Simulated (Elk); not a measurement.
# BaO (Fm-3m) in Elk: notebook

One crystal, BaO, is run at these levels: LDA; tasks: equation of state.

All numbers are computed with Elk 11.2.3 (patched build); they aren't measurements. Logs are shortened: lines on timing, memory, paths and dates and some standing lists are left out, and cuts for length are marked.

## Step 1: The crystal as given

It takes space group Fm-3m (No. 225, cubic). Conventional cell: a = 5.500 Å, b = 5.500 Å, c = 5.500 Å, α = 90.00°, β = 90.00°, γ = 90.00°. Ba (site symmetry m-3m) is surrounded by 6 O at 2.75 Å. O (site symmetry m-3m) is surrounded by 6 Ba at 2.75 Å.

## Step 2: Equation of state, LDA, 19.55 Å³/atom (volume scaled by 0.94)

The input, elk.in:

```
tasks
  0

xctype
  3

rgkmax
  10.0

gmaxvr
  20.0

lmaxapw
  10

lmaxo
  8

nrmtscf
  1.5

nxlo
  2

lorbcnd
  .true.

nempty
  8

epspot
  1e-06

epsengy
  1e-05

maxscl
  120

stype
  3

swidth
  0.001837466

tforce
  .true.

sppath
  './'

avec
  0.00000000000 5.09066101770 5.09066101770
  5.09066101770 0.00000000000 5.09066101770
  5.09066101770 5.09066101770 0.00000000000

atoms
  2
  'Ba.in'
  1
  0.0000000000 0.0000000000 0.0000000000   0.000 0.000 0.000
  'O.in'
  1
  0.5000000000 0.5000000000 0.5000000000   0.000 0.000 0.000

ngridk
  8 8 8
```

The input, Ba.in:

```
 'Ba'                                       : spsymb
 'barium'                                   : spname
  -56.0000                                  : spzn
   250331.8071                              : spmass
  0.267261E-06    2.8000    58.1865    700    : rminsp, rmt, rmaxsp, nrmt
  18                                        : nstsp
   1   0   1   2.00000  T                   : nsp, lsp, ksp, occsp, spcore
   2   0   1   2.00000  T
   2   1   1   2.00000  T
   2   1   2   4.00000  T
   3   0   1   2.00000  T
   3   1   1   2.00000  T
   3   1   2   4.00000  T
   3   2   2   4.00000  T
   3   2   3   6.00000  T
   4   0   1   2.00000  T
   4   1   1   2.00000  T
   4   1   2   4.00000  T
   4   2   2   4.00000  F
   4   2   3   6.00000  F
   5   0   1   2.00000  F
   5   1   1   2.00000  F
   5   1   2   4.00000  F
   6   0   1   2.00000  F
   1                                        : apword
    0.1500   0  F                           : apwe0, apwdm, apwve
   0                                        : nlx
  7    : nlorb
   0   2                                    : lorbl, lorbord
    0.1500   0  F                           : lorbe0, lorbdm, lorbve
    0.1500   1  F
   1   2                                    : lorbl, lorbord
    0.1500   0  F                           : lorbe0, lorbdm, lorbve
    0.1500   1  F
   2   2                                    : lorbl, lorbord
    0.1500   0  F                           : lorbe0, lorbdm, lorbve
    0.1500   1  F
   2   2                                    : lorbl, lorbord
    0.1500   0  F                           : lorbe0, lorbdm, lorbve
   -3.2515   0  T
   0   2                                    : lorbl, lorbord
    0.1500   0  F                           : lorbe0, lorbdm, lorbve
   -1.2408   0  T
   1   2                                    : lorbl, lorbord
    0.1500   0  F                           : lorbe0, lorbdm, lorbve
   -0.6670   0  T
   3   2
    0.5000   0  F
    0.5000   1  F
```

The input, O.in:

```
 'O'                                        : spsymb
 'oxygen'                                   : spname
  -8.00000                                  : spzn
   29165.12205                              : spmass
  0.707107E-06    1.8000    30.4661    300    : rminsp, rmt, rmaxsp, nrmt
   4                                        : nstsp
   1   0   1   2.00000  T                   : nsp, lsp, ksp, occsp, spcore
   2   0   1   2.00000  F
   2   1   1   2.00000  F
   2   1   2   2.00000  F
   1                                        : apword
    0.1500   0  F                           : apwe0, apwdm, apwve
   0                                        : nlx
   3                                        : nlorb
   0   2                                    : lorbl, lorbord
    0.1500   0  F                           : lorbe0, lorbdm, lorbve
    0.1500   1  F
   1   2                                    : lorbl, lorbord
    0.1500   0  F                           : lorbe0, lorbdm, lorbve
    0.1500   1  F
   0   2                                    : lorbl, lorbord
    0.1500   0  F                           : lorbe0, lorbdm, lorbve
   -0.8727   0  T
```

Potentials or basis: APW+lo converged.

On the command line:

```console
> OMP_NUM_THREADS=2 elk
```

INFO.OUT:

```text
┌─────────────────────────┐
│ Elk code version 11.2.3 │
└─────────────────────────┘

All units are atomic (Hartree, Bohr, etc.)

┌─────────────────────────────────────────────────┐
│ Ground-state run starting from atomic densities │
└─────────────────────────────────────────────────┘

Lattice vectors :
   0.000000000       5.090661018       5.090661018
   5.090661018       0.000000000       5.090661018
   5.090661018       5.090661018       0.000000000

Reciprocal lattice vectors :
 -0.6171286288      0.6171286288      0.6171286288
  0.6171286288     -0.6171286288      0.6171286288
  0.6171286288      0.6171286288     -0.6171286288

Unit cell volume      :    263.8472256
Brillouin zone volume :   0.9401281854

Muffin-tin inner radius fraction :   0.1000000000E-01

Nuclei treated as point charges

Species : 1 (Ba)
 parameters loaded from : Ba.in
 name : barium
 nuclear charge    :   -56.00000000
 electronic charge :    56.00000000
 atomic mass :    250331.8071
 muffin-tin radius :    2.800000000
 number of radial points in muffin-tin :   1049
 inner part over the whole radius :   0.9883715327E-02
 number on inner part of muffin-tin    :    757
 approximate nuclear radius :   0.9171481901E-04
 number of mesh points to nuclear radius :    396
 atomic positions (lattice), magnetic fields (Cartesian) :
  1 :   0.00000000  0.00000000  0.00000000    0.00000000  0.00000000  0.00000000

Species : 2 (O)
 parameters loaded from : O.in
 name : oxygen
 nuclear charge    :   -8.000000000
 electronic charge :    8.000000000
 atomic mass :    29165.12205
 muffin-tin radius :    1.800000000
 number of radial points in muffin-tin :    449
 inner part over the whole radius :   0.9710419873E-02
 number on inner part of muffin-tin    :    312
 approximate nuclear radius :   0.5115538663E-04
 number of mesh points to nuclear radius :    140
 atomic positions (lattice), magnetic fields (Cartesian) :
  1 :   0.50000000  0.50000000  0.50000000    0.00000000  0.00000000  0.00000000

Total number of atoms per unit cell :    2
Total muffin-tin volume :    116.3813470
 ratio of muffin-tin to unit cell volume :   0.4410936927

Spin treatment :
 spin-unpolarised

Number of Bravais lattice symmetries :   48
Number of crystal symmetries         :   48
Crystal has inversion symmetry
Real symmetric eigensolver will be used

k-point grid :      8     8     8
k-point offset :    0.000000000       0.000000000       0.000000000
k-point set is reduced with full crystal symmetry group
Total number of k-points :       29

Muffin-tin radius times maximum |G+k| :    10.00000000
 using average radius
Maximum |G+k| for APW functions       :    4.347826087
Maximum (1/2)|G+k|²                   :    9.451795841
Maximum |G| for potential and density :    20.00000000
Constant for pseudocharge density :   14
 order of it for each species :   21  21
 order of it for pair densities of each species (exact exchange by exxq0 0: 23) :   21  12
Radial integration step length :    1

G-vector grid sizes :     48    48    48
Number of G-vectors :    35629

Maximum angular momentum used for
 APW functions            :   10
 outer part of muffin-tin :    8
 inner part of muffin-tin :    2

Total nuclear charge    :   -64.00000000
Total core charge       :    38.00000000
Total valence charge    :    26.00000000
Total excess charge     :    0.000000000
Total electronic charge :    64.00000000

Effective Wigner radius, rₛ :   0.9947057983

Number of empty states         :     16
Total number of valence states :     30
Total number of core states    :     38

Conduction state local-orbitals added automatically
Third-order local-orbitals added for an l without core states : F
Total number of local-orbitals :    224

Exchange-correlation functional :      3     0     0
 Perdew-Wang/Ceperley-Alder, Phys. Rev. B 45, 13244 (1992)
 gradient requirement :    0
 local density approximation (LDA)

Smearing type :    3
[... 16 lines left out ...]

Energies :
 Fermi                       :     0.17880816199316E-01
 sum of occupied eigenvalues :     -5045.4411567679
 electron kinetic            :      8753.7732776640
 core electron kinetic       :      8470.3050875479
 Coulomb                     :     -16761.628223071
 Coulomb potential           :     -13525.332525220
 nuclear-nuclear             :     -768.46401909272
 electron-nuclear            :     -18472.201852789
 Madelung                    :     -9998.9619604613
 xc potential                :     -273.88190921226
 exchange                    :     -194.56211217842
 correlation                 :     -5.9992416194800
 electron entropic           :    -0.39820249278276E-11
 total energy                :     -8208.4162992051

Density of states at Fermi energy :   0.5442529864E-07
 (states/Hartree/unit cell)

Estimated indirect band gap :   0.1739792913
 from k-point 21 to k-point 21
Estimated direct band gap   :   0.1739792913
 at k-point 21

Charges :
 core                        :    38.00000000
 valence                     :    26.00000000
 interstitial                :    2.150957633
 muffin-tins (core leakage)
  species : 1 (Ba)
   atom 1                    :    53.53082618     (  0.4882846270E-05)
  species : 2 (O)
   atom 1                    :    8.318216192     ( -0.9499555138E-06)
 total in muffin-tins        :    61.84904237
 total calculated charge     :    63.99980820
 total charge                :    64.00000000
 error                       :   0.1917968250E-03

┌─────────────────┐
│ Loop number : 2 │
└─────────────────┘

Energies :
 Fermi                       :     0.22949330048229E-01
 sum of occupied eigenvalues :     -5045.3665836209
 electron kinetic            :      8752.4119916737
 core electron kinetic       :      8469.6665814944
 Coulomb                     :     -16761.630486135
 Coulomb potential           :     -13525.272856311
 nuclear-nuclear             :     -768.46401909272
 electron-nuclear            :     -18472.268531378
 Madelung                    :     -9998.9940579799
 xc potential                :     -272.50571898367
 exchange                    :     -194.55296628535
 correlation                 :     -5.9988261775944
 electron entropic           :    -0.39797097576451E-11
 total energy                :     -8209.7702869246

Density of states at Fermi energy :   0.5442203439E-07
 (states/Hartree/unit cell)

Estimated indirect band gap :   0.1703421555
 from k-point 21 to k-point 21
Estimated direct band gap   :   0.1703421555
 at k-point 21

Charges :
 core                        :    38.00000000
 valence                     :    26.00000000
 interstitial                :    2.161591267
 muffin-tins (core leakage)
  species : 1 (Ba)
   atom 1                    :    53.53797039     (  0.4877479007E-05)
  species : 2 (O)
   atom 1                    :    8.300438341     ( -0.9499320015E-06)
 total in muffin-tins        :    61.83840873
 total calculated charge     :    63.99980867
 total charge                :    64.00000000
 error                       :   0.1913314746E-03

RMS change in Kohn-Sham potential (target) :   0.3098553153     (  0.1000000000E-05)
Absolute change in total energy (target)   :    1.353987719     (  0.1000000000E-04)

[... 14 loops left out; their totals and residuals stand in TOTENERGY.OUT and RMSDVS.OUT ...]

┌──────────────────┐
│ Loop number : 17 │
└──────────────────┘

Energies :
 Fermi                       :     0.30339178639959
 sum of occupied eigenvalues :     -5034.7922270995
 electron kinetic            :      8753.9493951378
 core electron kinetic       :      8470.7657868052
 Coulomb                     :     -16761.764834173
 Coulomb potential           :     -13523.185891456
 nuclear-nuclear             :     -768.46401909272
 electron-nuclear            :     -18475.027722570
 Madelung                    :     -10000.171888445
 xc potential                :     -265.55573078157
 exchange                    :     -194.25547640261
 correlation                 :     -5.9845270027584
 electron entropic           :    -0.14717189733858E-09
 total energy                :     -8208.0554424410

Density of states at Fermi energy :   0.2521975528E-05
 (states/Hartree/unit cell)

Estimated indirect band gap :   0.5775908037E-01
 from k-point 21 to k-point 21
Estimated direct band gap   :   0.5775908037E-01
 at k-point 21

Charges :
 core                        :    38.00000000
 valence                     :    26.00000000
 interstitial                :    2.550641215
 muffin-tins (core leakage)
  species : 1 (Ba)
   atom 1                    :    53.83201931     (  0.4710493378E-05)
  species : 2 (O)
   atom 1                    :    7.617339480     ( -0.9496909148E-06)
 total in muffin-tins        :    61.44935879
 total calculated charge     :    63.99984362
 total charge                :    64.00000000
 error                       :   0.1563802660E-03

RMS change in Kohn-Sham potential (target) :   0.3032811246E-07 (  0.1000000000E-05)
Absolute change in total energy (target)   :   0.9656290786E-05 (  0.1000000000E-04)

Convergence targets achieved

┌──────────────────┐
│ Loop number : 18 │
└──────────────────┘

Energies :
 Fermi                       :     0.30339174254099
 sum of occupied eigenvalues :     -5034.7922298288
 electron kinetic            :      8753.9493936949
 core electron kinetic       :      8470.7657856823
 Coulomb                     :     -16761.764834495
 Coulomb potential           :     -13523.185891823
 nuclear-nuclear             :     -768.46401909272
 electron-nuclear            :     -18475.027722946
 Madelung                    :     -10000.171888583
 xc potential                :     -265.55573170072
 exchange                    :     -194.25547639165
 correlation                 :     -5.9845270012448
 electron entropic           :    -0.14717275133369E-09
 total energy                :     -8208.0554441927

Density of states at Fermi energy :   0.2521991111E-05
 (states/Hartree/unit cell)

Estimated indirect band gap :   0.5775905754E-01
 from k-point 21 to k-point 21
Estimated direct band gap   :   0.5775905754E-01
 at k-point 21

Charges :
 core                        :    38.00000000
 valence                     :    26.00000000
 interstitial                :    2.550641269
 muffin-tins (core leakage)
  species : 1 (Ba)
   atom 1                    :    53.83201931     (  0.4710492782E-05)
  species : 2 (O)
   atom 1                    :    7.617339418     ( -0.9496904796E-06)
 total in muffin-tins        :    61.44935873
 total calculated charge     :    63.99984362
 total charge                :    64.00000000
 error                       :   0.1563802467E-03

┌──────────────────────────────┐
│ Self-consistent loop stopped │
└──────────────────────────────┘

Wrote STATE.OUT

Forces :
 species :    1 (Ba)
  atom :    1
   Hellmann-Feynman          :    -0.00000000    0.00000000   -0.00000000
   IBS                       :     0.00000000   -0.00000000    0.00000000
   total force               :     0.00000000   -0.00000000   -0.00000000
   total magnitude           :     0.00000000
 species :    2 (O)
  atom :    1
   Hellmann-Feynman          :     0.00000000    0.00000000    0.00000000
   IBS                       :    -0.00000000    0.00000000   -0.00000000
   total force               :    -0.00000000    0.00000000    0.00000000
   total magnitude           :     0.00000000
```

Wall time 36 s (2 threads of Arm Neoverse V2, shared host); peak memory 0.19 GiB.

What came out:

```
Free energy            : -223352.5670 eV
Band gap on the k mesh : 1.57 eV, direct
```

Caveat: spin-orbit coupling is left out, which moves the levels of the heavy elements.

## Step 3: Equation of state, LDA, 19.97 Å³/atom (volume scaled by 0.96)

Changes to elk.in since step 2:

```diff
@@ -52,5 +52,5 @@
 avec
-  0.00000000000 5.09066101770 5.09066101770
-  5.09066101770 0.00000000000 5.09066101770
-  5.09066101770 5.09066101770 0.00000000000
+  0.00000000000 5.12651192437 5.12651192437
+  5.12651192437 0.00000000000 5.12651192437
+  5.12651192437 5.12651192437 0.00000000000
```

Ba.in is that of step 2.

O.in is that of step 2.

Potentials or basis: APW+lo converged.

On the command line:

```console
> OMP_NUM_THREADS=2 elk
```

It took 38 s on 2 threads of Arm Neoverse V2, shared host; peak memory 0.19 GiB.

It converged, with:

| Item | Value |
| --- | --- |
| Free energy | -223352.5740 eV |
| Band gap on the k mesh | 1.66 eV, direct |

Caveat: spin-orbit coupling is left out, which moves the levels of the heavy elements.

## Step 4: Equation of state, LDA, 20.38 Å³/atom (volume scaled by 0.98)

Changes to elk.in since step 3:

```diff
@@ -52,5 +52,5 @@
 avec
-  0.00000000000 5.12651192437 5.12651192437
-  5.12651192437 0.00000000000 5.12651192437
-  5.12651192437 5.12651192437 0.00000000000
+  0.00000000000 5.16186829614 5.16186829614
+  5.16186829614 0.00000000000 5.16186829614
+  5.16186829614 5.16186829614 0.00000000000
```

Ba.in is that of step 3.

O.in is that of step 3.

On the command line:

```console
> OMP_NUM_THREADS=2 elk
```

Run time: 37 s. Hardware: 2 threads of Arm Neoverse V2, shared host; peak memory 0.19 GiB.

Results (log left out):

| Quantity | Value |
| --- | --- |
| Free energy | -223352.5714 eV |
| Band gap on the k mesh | 1.75 eV, direct |

Caveat: spin-orbit coupling is left out, which moves the levels of the heavy elements.

## Step 5: Equation of state, LDA, 20.80 Å³/atom

Changes to elk.in since step 4:

```diff
@@ -52,5 +52,5 @@
 avec
-  0.00000000000 5.16186829614 5.16186829614
-  5.16186829614 0.00000000000 5.16186829614
-  5.16186829614 5.16186829614 0.00000000000
+  0.00000000000 5.19674684272 5.19674684272
+  5.19674684272 0.00000000000 5.19674684272
+  5.19674684272 5.19674684272 0.00000000000
```

Ba.in is that of step 4.

O.in is that of step 4.

On the command line:

```console
> OMP_NUM_THREADS=2 elk
```

It took 38 s on 2 threads of Arm Neoverse V2, shared host; peak memory 0.2 GiB.

The run converged. Its results:

| Property | Result |
| --- | --- |
| Free energy | -223352.5605 eV |
| Band gap on the k mesh | 1.83 eV, direct |

Caveat: spin-orbit coupling is left out, which moves the levels of the heavy elements.

## Step 6: Equation of state, LDA, 21.21 Å³/atom (volume scaled by 1.02)

Changes to elk.in since step 5:

```diff
@@ -52,5 +52,5 @@
 avec
-  0.00000000000 5.19674684272 5.19674684272
-  5.19674684272 0.00000000000 5.19674684272
-  5.19674684272 5.19674684272 0.00000000000
+  0.00000000000 5.23116338774 5.23116338774
+  5.23116338774 0.00000000000 5.23116338774
+  5.23116338774 5.23116338774 0.00000000000
```

Ba.in is that of step 5.

O.in is that of step 5.

Potentials or basis: APW+lo converged.

On the command line:

```console
> OMP_NUM_THREADS=2 elk
```

It took 40 s on 2 threads of Arm Neoverse V2, shared host; peak memory 0.2 GiB.

Results (log left out):

- Free energy: -223352.5419 eV
- Band gap on the k mesh: 1.90 eV, direct

Caveat: spin-orbit coupling is left out, which moves the levels of the heavy elements.

## Step 7: Equation of state, LDA, 21.63 Å³/atom (volume scaled by 1.04)

Changes to elk.in since step 6:

```diff
@@ -52,5 +52,5 @@
 avec
-  0.00000000000 5.23116338774 5.23116338774
-  5.23116338774 0.00000000000 5.23116338774
-  5.23116338774 5.23116338774 0.00000000000
+  0.00000000000 5.26513293297 5.26513293297
+  5.26513293297 0.00000000000 5.26513293297
+  5.26513293297 5.26513293297 0.00000000000
```

Ba.in is that of step 6.

O.in is that of step 6.

On the command line:

```console
> OMP_NUM_THREADS=2 elk
```

Run time: 41 s. Hardware: 2 threads of Arm Neoverse V2, shared host; peak memory 0.2 GiB.

Results (log left out):

```
Free energy            : -223352.5168 eV
Band gap on the k mesh : 1.96 eV, direct
```

Caveat: spin-orbit coupling is left out, which moves the levels of the heavy elements.

## Step 8: Equation of state, LDA, 22.04 Å³/atom (volume scaled by 1.06)

Changes to elk.in since step 7:

```diff
@@ -52,5 +52,5 @@
 avec
-  0.00000000000 5.26513293297 5.26513293297
-  5.26513293297 0.00000000000 5.26513293297
-  5.26513293297 5.26513293297 0.00000000000
+  0.00000000000 5.29866971579 5.29866971579
+  5.29866971579 0.00000000000 5.29866971579
+  5.29866971579 5.29866971579 0.00000000000
```

Ba.in is that of step 7.

O.in is that of step 7.

On the command line:

```console
> OMP_NUM_THREADS=2 elk
```

Wall time 42 s (2 threads of Arm Neoverse V2, shared host); peak memory 0.2 GiB.

Results (log left out):

```yaml
Free_energy: -223352.4856 eV
Band_gap_on_the_k_mesh: 2.02 eV, direct
```

Caveat: spin-orbit coupling is left out, which moves the levels of the heavy elements.

## Step 9: Equation of state, LDA

Potentials or basis: APW+lo converged.

This step only gathers the single runs of the series.

What came out:

* Equilibrium volume: 20.05 Å³/atom
* Bulk modulus: 86 GPa
* Pressure derivative of the bulk modulus: 4.6

Energy against volume, from the lowest point:
```
volume (Å³/atom)  energy (meV/atom)
          19.549               3.48
          19.965               0.00
          20.381               1.31
          20.797               6.74
          21.213              16.04
          21.629              28.59
          22.045              44.18
```
